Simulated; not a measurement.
**CuNi3: magnetic order and moments**

This session on CuNi3 sets out to see how the held total moment moves the results.

Method: DFT PBE, scalar-relativistic, plane waves, PAW.

1 further run of the same task is left out (set aside as unsound or not needed).

## (1) The structure to begin with

It takes space group I4/mmm (No. 139, tetragonal). The conventional cell has a = 3.512 Å, b = 3.512 Å, c = 6.938 Å, α = 90.00°, β = 90.00°, γ = 90.00°. Cu (site symmetry 4/mmm) has 12 Ni at 2.47 to 2.48 Å as nearest neighbours. Ni (site symmetry -4m2) has 4 Cu at 2.47 Å and 8 Ni at 2.47 to 2.48 Å as nearest neighbours. Around Ni (site symmetry 4/mmm) lie 8 Ni at 2.47 Å and 4 Cu at 2.48 Å.

Structure file:

```xyz
4
Lattice="-1.7562 1.7562 3.4692 1.7562 -1.7562 3.4692 1.7562 1.7562 -3.4692" Properties=species:S:1:pos:R:3 pbc="T T T"
Cu    0.0000    0.0000    0.0000
Ni    0.0000    1.7562    1.7346
Ni    1.7562    0.0000    1.7346
Ni    0.0000    0.0000    3.4692
```

The structure comes from the Materials Project (structure only); it is used as listed.

## (2) The base run, which the others are set against

input.yaml reads:

```yaml
crystal:
  lattice:
    - [-1.75621184, 1.75621184, 3.46917857]
    - [1.75621184, -1.75621184, 3.46917857]
    - [1.75621184, 1.75621184, -3.46917857]
  atoms:
    - { symbol: Cu, position: [0.0, 0.0, 0.0] }
    - { symbol: Ni, position: [0.75, 0.25, 0.5], spin: 0.59 }
    - { symbol: Ni, position: [0.25, 0.75, 0.5], spin: 0.59 }
    - { symbol: Ni, position: [0.5, 0.5, 0.0], spin: 0.64 }
basis:
  ecutwfc: 420
kpoints:
  mp_grid: { grid: [16, 16, 16] }
hamiltonian:
  xc: pbe
scf:
  occupations: { method: gaussian, width: 0.1 }
output:
  forces: true
  stress: true
  eigenvalues: true
  populations: true
magnetization:
  spin_polarized: true
```

It was run beforehand and gave: -6036.0446 eV/atom at zero smearing, pressure 7.72 GPa, largest force 0.000 eV/Å, no gap on the mesh, site moments Ni +0.53 (×2), Ni +0.57 μB, in 16 SCF cycles and 2.1 min.

## (3) Held total moment: 0 μB

input.yaml reads:

```yaml
crystal:
  lattice:
    - [-1.75621184, 1.75621184, 3.46917857]
    - [1.75621184, -1.75621184, 3.46917857]
    - [1.75621184, 1.75621184, -3.46917857]
  atoms:
    - { symbol: Cu, position: [0.0, 0.0, 0.0] }
    - { symbol: Ni, position: [0.75, 0.25, 0.5] }
    - { symbol: Ni, position: [0.25, 0.75, 0.5] }
    - { symbol: Ni, position: [0.5, 0.5, 0.0] }
basis:
  ecutwfc: 420
kpoints:
  mp_grid: { grid: [16, 16, 16] }
hamiltonian:
  xc: pbe
scf:
  occupations: { method: gaussian, width: 0.1 }
  lower_state_search: "off"
output:
  forces: true
  stress: true
  eigenvalues: true
magnetization:
  spin_polarized: true
  initial_magnetization: 0.0
  spin_locking: { lock_magnetization: hard }
```

Launch:

```console
$ dft run input.yaml --threads 1 --pin off --max-ram 2560MiB --backend cpu --events-out ev --progress --plain --runs-dir out
```

## (4) Held total moment: 1.12 μB

input.yaml: that of step 3 with these lines changed.

```diff
@@ -25,3 +25,3 @@
   spin_polarized: true
-  initial_magnetization: 0.0
+  initial_magnetization: 1.12
   spin_locking: { lock_magnetization: hard }
```

## (5) Held total moment set to 2.25 μB

input.yaml: that of step 4 with these lines changed.

```diff
@@ -25,3 +25,3 @@
   spin_polarized: true
-  initial_magnetization: 1.12
+  initial_magnetization: 2.25
   spin_locking: { lock_magnetization: hard }
```

## (6) Held total moment: 3.38 μB

input.yaml: that of step 5 with these lines changed.

```diff
@@ -25,3 +25,3 @@
   spin_polarized: true
-  initial_magnetization: 2.25
+  initial_magnetization: 3.38
   spin_locking: { lock_magnetization: hard }
```

## (7) Held total moment: 4.5 μB

input.yaml: that of step 6 with these lines changed.

```diff
@@ -25,3 +25,3 @@
   spin_polarized: true
-  initial_magnetization: 3.38
+  initial_magnetization: 4.5
   spin_locking: { lock_magnetization: hard }
```

## (8) Held total moment set to 5.62 μB

input.yaml: that of step 7 with these lines changed.

```diff
@@ -25,3 +25,3 @@
   spin_polarized: true
-  initial_magnetization: 4.5
+  initial_magnetization: 5.62
   spin_locking: { lock_magnetization: hard }
```

## (9) Held total moment set to 6.75 μB

input.yaml: that of step 8 with these lines changed.

```diff
@@ -25,3 +25,3 @@
   spin_polarized: true
-  initial_magnetization: 5.62
+  initial_magnetization: 6.75
   spin_locking: { lock_magnetization: hard }
```

## (10) Held total moment: 7.88 μB

input.yaml: that of step 9 with these lines changed.

```diff
@@ -25,3 +25,3 @@
   spin_polarized: true
-  initial_magnetization: 6.75
+  initial_magnetization: 7.88
   spin_locking: { lock_magnetization: hard }
```

## (11) Held total moment: 9 μB

input.yaml: that of step 10 with these lines changed.

```diff
@@ -25,3 +25,3 @@
   spin_polarized: true
-  initial_magnetization: 7.88
+  initial_magnetization: 9.0
   spin_locking: { lock_magnetization: hard }
```

(Steps that only read results are left out.)

**Question.** What does this series show? Wanted: held moment of lowest energy.

**Answer**, as computed:

```
                    quantity         value
held moment of lowest energy  1.12 μB/cell
```

The energy is lowest at 1.12 μB per cell on this grid, 18.9 meV/atom under the state without net moment. The pressure climbs by 50.5 GPa from the first to the last point: a larger moment wants a larger cell.

Run times: 10 of the runs behind this (PBE single point; inputs of 4 atoms) took 47 s to 2.3 min of wall time each (median 1.8 min), on one thread of Arm Neoverse V2. The hosts were shared, and the program was a development build.
